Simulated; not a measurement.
# PbF2 with Cl replacing F: gradients before and after relaxing the atoms

Start: a supercell of PbF2 (space group Pnma) built from a computed structure from the Materials Project (it need not be an observed phase), with all atoms left at the host's positions.

Space group Cm (No. 8); a = 12.8162, b = 7.7593, c = 9.9899 Å, β = 129.90°.

```
site  Wyckoff  site symmetry       x       y       z
 Pb1       4b              1  0.3004  0.2500  0.1059
 Pb3       2a              m  0.9496  0.0000  0.8941
 Pb4       2a              m  0.4496  0.0000  0.8941
 Pb5       4b              1  0.6945  0.7500  0.3941
 Pb7       2a              m  0.0555  0.0000  0.6059
 Pb8       2a              m  0.0555  0.5000  0.6059
  F9       4b              1  0.5612  0.2500  0.8465
 F11       2a              m  0.6888  0.0000  0.1535
 F12       2a              m  0.1888  0.0000  0.1535
 F13       4b              1  0.2147  0.2500  0.6535
 F15       2a              m  0.0353  0.0000  0.3465
 F16       2a              m  0.5353  0.0000  0.3465
  Cl       2a              m  0.8372  0.0000  0.5651
 F18       2a              m  0.8372  0.5000  0.5651
 F19       4b              1  0.9128  0.7500  0.4349
 F21       2a              m  0.2720  0.0000  0.9349
 F22       2a              m  0.2720  0.5000  0.9349
 F23       4b              1  0.4780  0.7500  0.0651
```

One atom of each set is listed; the run and its k-mesh use a cell of 24 atoms with edges of 8.59, 9.99, 7.49 Å.

The numbers come from a DFT calculation (PBE, plane waves and PAW, scalar-relativistic, 420 eV cutoff, Γ-centred 3×3×3 k-points, Fermi–Dirac smearing 0.01 eV).

The largest force at the start is 3.2 eV/Å. Relaxing the ions at fixed cell moves them by 0.265 Å at most (atom 3, Pb) and 0.137 Å rms. End positions:

Pb1 (0.3011, 0.2507, 0.1086)
Pb3 (0.9612, 0.0000, 0.9276)
Pb4 (0.4498, 0.0000, 0.8843)
Pb5 (0.6870, 0.7387, 0.3751)
Pb7 (0.0753, 0.0000, 0.6069)
Pb8 (0.0567, 0.5000, 0.5975)
F9 (0.5623, 0.2432, 0.8581)
F11 (0.6884, 0.0000, 0.1616)
F12 (0.2009, 0.0000, 0.1823)
F13 (0.2144, 0.2450, 0.6497)
F15 (0.0203, 0.0000, 0.3162)
F16 (0.5307, 0.0000, 0.3369)
Cl (0.8494, 0.0000, 0.5875)
F18 (0.8372, 0.5000, 0.5628)
F19 (0.9148, 0.7466, 0.4313)
F21 (0.2599, 0.0000, 0.9308)
F22 (0.2691, 0.5000, 0.9324)
F23 (0.4710, 0.7633, 0.0638)

```json
{"site": "Pb1", "moved (Å)": "0.023", "first shell before": "7 F at 2.43–2.63 Å", "first shell after": "9 F at 2.41–3.01 Å", "V_zz before (10²¹ V/m²)": "-2.90", "η before": "0.84"}
{"site": "Pb3", "moved (Å)": "0.265", "first shell before": "6 F at 2.43–2.63 Å, 1 Cl at 2.61 Å", "first shell after": "6 F at 2.41–2.70 Å, 1 Cl at 2.71 Å", "V_zz before (10²¹ V/m²)": "-14.16", "η before": "0.14"}
{"site": "Pb4", "moved (Å)": "0.099", "first shell before": "7 F at 2.43–2.63 Å", "first shell after": "9 F at 2.46–3.02 Å", "V_zz before (10²¹ V/m²)": "-3.74", "η before": "0.79"}
{"site": "Pb5", "moved (Å)": "0.171", "first shell before": "1 F at 2.43 Å, 1 Cl at 2.45 Å; also 7 F at 2.45–3.05 Å", "first shell after": "3 F at 2.45–2.53 Å, 1 Cl at 2.70 Å; also 5 F at 2.59–2.95 Å", "V_zz before (10²¹ V/m²)": "-23.1", "η before": "0.25"}
{"site": "Pb7", "moved (Å)": "0.248", "first shell before": "1 F at 2.43 Å, 1 Cl at 2.56 Å; also 7 F at 2.45–3.05 Å", "first shell after": "6 F at 2.45–2.56 Å, 1 Cl at 2.77 Å", "V_zz before (10²¹ V/m²)": "-12.55", "η before": "0.51"}
{"site": "Pb8", "moved (Å)": "0.095", "first shell before": "7 F at 2.43–2.63 Å", "first shell after": "7 F at 2.40–2.63 Å", "V_zz before (10²¹ V/m²)": "-3.52", "η before": "0.45"}
{"site": "F9", "moved (Å)": "0.120", "first shell before": "3 Pb at 2.43–2.63 Å; also 2 Pb at 3.05 Å", "first shell after": "3 Pb at 2.41–2.70 Å; also 2 Pb at 3.18–3.29 Å", "V_zz before (10²¹ V/m²)": "-1.21", "η before": "0.97"}
{"site": "F11", "moved (Å)": "0.085", "first shell before": "3 Pb at 2.43–2.63 Å; also 2 Pb at 3.05 Å", "first shell after": "5 Pb at 2.48–2.95 Å", "V_zz before (10²¹ V/m²)": "1.17", "η before": "0.65"}
{"site": "F12", "moved (Å)": "0.223", "first shell before": "3 Pb at 2.43–2.63 Å; also 2 Pb at 3.05 Å", "first shell after": "5 Pb at 2.43–2.76 Å", "V_zz before (10²¹ V/m²)": "-1.12", "η before": "0.99"}
{"site": "F13", "moved (Å)": "0.053", "first shell before": "3 Pb at 2.43–2.63 Å; also 2 Pb at 3.05 Å", "first shell after": "3 Pb at 2.45–2.63 Å; also 2 Pb at 3.02–3.22 Å", "V_zz before (10²¹ V/m²)": "1.33", "η before": "0.63"}
{"site": "F15", "moved (Å)": "0.233", "first shell before": "3 Pb at 2.43–2.63 Å; also 2 Pb at 3.05 Å", "first shell after": "5 Pb at 2.51–2.91 Å", "V_zz before (10²¹ V/m²)": "1.22", "η before": "0.67"}
{"site": "Cl", "moved (Å)": "0.172", "first shell before": "4 Pb at 2.45–2.61 Å", "first shell after": "4 Pb at 2.70–2.77 Å", "V_zz before (10²¹ V/m²)": "-3.05", "η before": "0.54"}
{"site": "F18", "moved (Å)": "0.024", "first shell before": "4 Pb at 2.45–2.61 Å", "first shell after": "4 Pb at 2.45–2.61 Å", "V_zz before (10²¹ V/m²)": "-2.07", "η before": "0.03"}
{"site": "F19", "moved (Å)": "0.061", "first shell before": "4 Pb at 2.45–2.61 Å", "first shell after": "4 Pb at 2.42–2.60 Å", "V_zz before (10²¹ V/m²)": "-2.07", "η before": "0.41"}
{"site": "F21", "moved (Å)": "0.134", "first shell before": "4 Pb at 2.45–2.61 Å", "first shell after": "4 Pb at 2.45–2.76 Å", "V_zz before (10²¹ V/m²)": "-1.93", "η before": "0.32"}
{"site": "F23", "moved (Å)": "0.132", "first shell before": "4 Pb at 2.45–2.61 Å", "first shell after": "4 Pb at 2.41–2.52 Å", "V_zz before (10²¹ V/m²)": "-2.06", "η before": "0.47"}
```

(1) What are V_zz and η after the relaxation?

## Answers

(1) 

```tsv
site	V_zz after	η after	change of V_zz
Pb1	-6.94	0.59	-4.04
Pb3	-9.79	0.43	+4.37
Pb4	4.85	0.04	–
Pb5	-14.06	0.67	+9.08
Pb7	-7.34	0.85	+5.21
Pb8	7.84	0.78	–
F9	1.90	0.51	–
F11	-0.61	0.20	–
F12	-0.85	0.21	–
F13	-1.05	0.56	–
F15	-0.27	0.69	-1.49
Cl	3.27	0.20	–
F18	2.21	0.90	–
F19	2.21	0.97	–
F21	-3.11	0.56	-1.18
F23	-1.32	0.75	+0.74
```

The largest change of V_zz along a kept axis is on Pb5, from -23.1 to -14.06. In per cent, |V_zz| changes by -42 to +139 on Pb, -36 to +61 on F (all sites that start above 0.5, bar those whose gradient vanishes or changes sign or whose main axis turns by over 40°). Where |V_zz| stays above 0.1 and the axes keep their order, η moves most on Pb5, from 0.25 to 0.67. On Pb7, Pb1 V_xx and V_yy change places (or their axes turn by over 50°), so the two values of η hide a larger change. V_zz changes sign on F15 (axis turned by 17°). On Pb4, Pb8, Cl, F19, F18, F13, F9, F11 and 1 more site the largest principal value lies along another axis in the second run, so the two V_zz can't be compared directly. The table leaves out 2 of the 18 sites, with |V_zz| up to 2.16; their tensors move by 0.64 at most along any direction. The statements above cover all sites. The host's own positions weren't relaxed first, so part of the change far from the defect can be the host's relaxation.

The defect repeats with the cell of 24 atoms, so it feels its images: sites between two images don't show the values beside a lone defect, and zeros or small values of η there can come from the images' arrangement. F and Pb carry a gradient in the pure host already, so the values there aren't the defect's effect alone. Spin–orbit coupling is left out, which by the program's warning shifts gradients at and beside heavy atoms such as Pb by some per cent, and by up to a factor of two.
Before: The cell keeps the host's lattice, where the PBE pressure is 8 GPa. The neighbours have not yet relaxed around the defect (largest force 3.2 eV/Å), so the values at and beside it are those of a strained start, not of the defect in a real crystal.
After: The relaxation keeps the site symmetry m of the start, so the impurity can move only within its mirror plane; a start off the site could end lower. The cell keeps the host's lattice, where the PBE pressure is 7 GPa.

Timing: of two timed runs behind this (inputs of 24 atoms), the shorter took 89 s of wall time and the longer 5.3 min, on one thread of Intel Xeon Platinum 8375C (Ice Lake). Launch command: `dft run input.yaml --threads 1 --pin off --max-ram 3072MiB --backend cpu --events-out ev --progress --plain --runs-dir out`. The machines were shared with other jobs. The program was a development build.
